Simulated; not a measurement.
Input and command of a calculation (plane waves; scalar-relativistic PAW potentials unless the input names others):

```yaml
crystal:
  lattice:
    - [11.7, 0.0, 0.0]
    - [0.0, 12.0, 0.0]
    - [0.0, 0.0, 5.4839864842]
  atoms:
    - { symbol: Sc, position: [0.6171791984, 0.6142497184, 0.0] }
    - { symbol: As, position: [0.3828208016, 0.6142497184, 0.0] }
    - { symbol: Sc, position: [0.6171791984, 0.3857502816, 0.5] }
    - { symbol: As, position: [0.3828208016, 0.3857502816, 0.5] }
    - { symbol: Sc, position: [0.3828208016, 0.6142497184, 0.5] }
    - { symbol: As, position: [0.6171791984, 0.6142497184, 0.5] }
    - { symbol: Sc, position: [0.3828208016, 0.3857502816, 0.0] }
    - { symbol: As, position: [0.6171791984, 0.3857502816, 0.0] }
basis:
  ecutwfc: 420
  ecutrho_ratio: 4
kpoints:
  mp_grid: { grid: [1, 1, 10] }
hamiltonian:
  xc: pbe
scf:
  occupations: { method: gaussian, width: 0.05 }
output:
  forces: true
  eigenvalues: true
  stress: true
relax:
  adjacent_minimum: "off"
  f_tol: 0.02
  max_steps: 45
  cell: { fix: [a, b, alpha, beta, gamma], stress_tol: 0.03 }
```

```bash
dft run input.yaml --threads 4 --pin off --max-ram 9216MiB --backend cpu --events-out ev --progress --plain --runs-dir out
```

Abridged log:
```
Basis set: ecut = 420 eV, 15041 PW (Γ), exchange–correlation on 160×162×80 points (8 copies of the dense FFT grid, shifted against one another)
Bands: 63, of which v1, the nominal top of the filled ones, is band 52 counted from 1 (51 counted from 0)
Symmetry: 8 space group operations
k-points: 6 of 10
SCF iter   1: F=—  HF=-27972.213204 eV  |F-HF|=—  |Δ(HF+E_count)|=         —  Δρ=1.83e-3  dr2=5.32e-2  ethr=1.77e-3  ⟨swp⟩=6.5  Hψ=1572  notcnv=0
SCF iter   2: F=—  HF=-27972.213469 eV  |F-HF|=—  |Δ(HF+E_count)|=   2.65e-4  Δρ=9.92e-4  dr2=9.47e-3  ethr=5.11e-5  ⟨swp⟩=2.2  Hψ=586  notcnv=0  defer=15
SCF iter   3: F=—  HF=-27972.214057 eV  |F-HF|=—  |Δ(HF+E_count)|=   5.87e-4  Δρ=4.48e-4  dr2=2.07e-3  ethr=9.11e-6  ⟨swp⟩=2.5  Hψ=606  notcnv=0  defer=15
SCF iter   4: F=—  HF=-27972.215144 eV  |F-HF|=—  |Δ(HF+E_count)|=   1.09e-3  Δρ=1.82e-4  dr2=4.34e-4  ethr=1.99e-6  ⟨swp⟩=2.0  Hψ=434  notcnv=0  defer=15
SCF iter   5: F=—  HF=-27972.215378 eV  |F-HF|=—  |Δ(HF+E_count)|=   2.34e-4  Δρ=4.10e-5  dr2=2.81e-5  ethr=4.17e-7  ⟨swp⟩=2.0  Hψ=435  notcnv=0  defer=15
SCF iter   6: F=—  HF=-27972.215429 eV  |F-HF|=—  |Δ(HF+E_count)|=   5.09e-5  Δρ=1.09e-5  dr2=2.16e-6  ethr=2.70e-8  ⟨swp⟩=2.2  Hψ=640  notcnv=0  defer=15
SCF iter   7: F=—  HF=-27972.215431 eV  |F-HF|=—  |Δ(HF+E_count)|=   2.48e-6  Δρ=4.08e-6  dr2=1.72e-7  ethr=2.07e-9  ⟨swp⟩=2.0  Hψ=652  notcnv=0  defer=15
SCF iter   8: F=-27972.215431 eV  HF=-27972.215431 eV  |F-HF|=4.86e-9  |Δ(HF+E_count)|=   1.14e-7  Δρ=1.06e-6  dr2=1.34e-8  ethr=9.62e-11  ⟨swp⟩=11.2  Hψ=1488  notcnv=0
   ...
SCF iter   7: F=-27973.500851 eV  HF=-27973.500851 eV  |F-HF|=3.64e-11  |Δ(HF+E_count)|=   2.14e-8  Δρ=7.67e-7  dr2=6.68e-9  ethr=1.50e-10  ⟨swp⟩=4.0  Hψ=1095  notcnv=0
SCF 5 converged in 7 iterations: F = -27973.500851 eV  dr2 = 6.68e-9
relax step   5: F+E_penalty+E_count = -27973.50085065 eV  Δ(F+E_penalty+E_count) = -2.359e-3 eV  max|allowed force component| = 4.422e-3 eV/Å  Δτ_max = 0.0092 Å  P = +0.009 GPa  Ω = 731.497 Å³  energy of the carried Pulay correction = +1.414e-3 eV  fix = [a, b, alpha, beta, gamma]  reactions: a +0.009, b +0.007 GPa (7 SCF iters, dr2 threshold 1.56e-7 eV, accepted)
Basis set: ecut = 420 eV, 14279 PW (Γ), exchange–correlation on 160×162×72 points (8 copies of the dense FFT grid, shifted against one another)
Initial wavefunctions: pseudopotential atomic-orbital guess (no wavefunctions were taken with the density)
SCF iter   1: F=—  HF=-27973.499541 eV  |F-HF|=—  |Δ(HF+E_count)|=         —  Δρ=3.49e-5  dr2=1.19e-6  ethr=3.03e-7  ⟨swp⟩=3.5  Hψ=2527  notcnv=0
SCF iter   2: F=—  HF=-27973.499616 eV  |F-HF|=—  |Δ(HF+E_count)|=   7.48e-5  Δρ=1.80e-5  dr2=3.75e-7  ethr=1.15e-9  ⟨swp⟩=2.5  Hψ=704  notcnv=0
SCF iter   3: F=—  HF=-27973.499616 eV  |F-HF|=—  |Δ(HF+E_count)|=   4.36e-7  Δρ=4.57e-6  dr2=2.36e-8  ethr=3.61e-10  ⟨swp⟩=2.0  Hψ=497  notcnv=0
SCF iter   4: F=—  HF=-27973.499616 eV  |F-HF|=—  |Δ(HF+E_count)|=   2.92e-8  Δρ=4.46e-7  dr2=6.53e-10  ethr=2.27e-11  ⟨swp⟩=2.0  Hψ=678  notcnv=0
SCF iter   5: F=—  HF=-27973.499616 eV  |F-HF|=—  |Δ(HF+E_count)|=  1.75e-10  Δρ=1.49e-7  dr2=2.03e-10  ethr=1.00e-12  ⟨swp⟩=2.0  Hψ=450  notcnv=0
SCF iter   6: F=—  HF=-27973.499616 eV  |F-HF|=—  |Δ(HF+E_count)|=    0.00e0  Δρ=6.55e-8  dr2=7.49e-11  ethr=1.00e-12  ⟨swp⟩=2.0  Hψ=437  notcnv=0
SCF iter   7: F=-27973.499616 eV  HF=-27973.499616 eV  |F-HF|=0.00e0  |Δ(HF+E_count)|=  2.18e-11  Δρ=2.03e-8  dr2=6.71e-12  ethr=1.00e-12  ⟨swp⟩=11.7  Hψ=1689  notcnv=0
SCF 6 converged in 7 iterations: F = -27973.499616 eV  dr2 = 6.71e-12
SCF converged after 7 iterations
Free energy (F): -27973.499616 eV
Harris-Foulkes:  -27973.499616 eV  (|F-HF|=0.00e0)
Internal energy: -27973.499616 eV  (E = F + TS)
E sigma→0 (E₀):  -27973.499616 eV
Fermi energy:    -0.788308 eV
--- Forces (eV/Å), atoms counted from 1 ---
  atom   1  Sc    -0.00149999    -0.00149276     0.00000000
  atom   2  As    -0.00447252     0.00445879     0.00000000
  atom   3  Sc    -0.00149999     0.00149276     0.00000000
  atom   4  As    -0.00447252    -0.00445879     0.00000000
  atom   5  Sc     0.00149999    -0.00149276     0.00000000
  atom   6  As     0.00447252     0.00445879     0.00000000
  atom   7  Sc     0.00149999     0.00149276     0.00000000
  atom   8  As     0.00447252    -0.00445879     0.00000000
--- Stress (GPa, compression-positive) ---
        0.008669       0.000000       0.000000
        0.000000       0.007598       0.000000
        0.000000       0.000000       0.009450
  P = ⅓ Tr σ = 0.0086 GPa (0.086 kbar)
--- Relaxed structure (5 steps of the walk, 5 accepted, 1 SCFs on fresh bases) ---
  F+E_penalty+E_count = -27973.49961627 eV   max|allowed force component| = 4.473e-3 eV/Å   (the final SCF, on the basis selected at the relaxed cell)
  cell:  # Å, volume = 731.4975 Å³
    - [11.7, 2.18825712e-128, -1.48045984e-128]
    - [2.24436628e-128, 12.0, 0.0]
    - [-6.93916393e-129, 0.0, 5.21009596]
  atoms:
    - { symbol: Sc, position: [0.60200454, 0.59946408, 0.0] }
    - { symbol: As, position: [0.37364540, 0.62319157, 0.0] }
    - { symbol: Sc, position: [0.60200454, 0.40053591, 0.49999999] }
    - { symbol: As, position: [0.37364540, 0.37680842, 0.49999999] }
    - { symbol: Sc, position: [0.39799545, 0.59946408, 0.49999999] }
    - { symbol: As, position: [0.62635459, 0.62319157, 0.49999999] }
    - { symbol: Sc, position: [0.39799545, 0.40053591, 0.0] }
    - { symbol: As, position: [0.62635459, 0.37680842, 0.0] }
```

Apart from outputs and empty bands, the input differs from a reference run on usual settings in basis.ecutrho_ratio: not typed → 4. The reference, at the same start, ended its own course with a relaxed volume of 91.44 Å³/atom, pressure 0.01 GPa (averaged over a cell that holds vacuum), largest force 0.006 eV/Å, gap on the mesh 0.38 eV. This run converged in 49 SCF iterations over all its steps (reference: 49) with an energy at zero smearing within 0.01 meV/atom of the reference's, a relaxed volume of 91.44 Å³/atom, pressure 0.01 GPa (averaged over a cell that holds vacuum), largest force 0.006 eV/Å, gap on the mesh 0.38 eV.

The run took 21 s on 4 threads of Intel(R) Xeon(R) 6975P-C (Granite Rapids), with other jobs on the host, peak memory 1.6 GiB.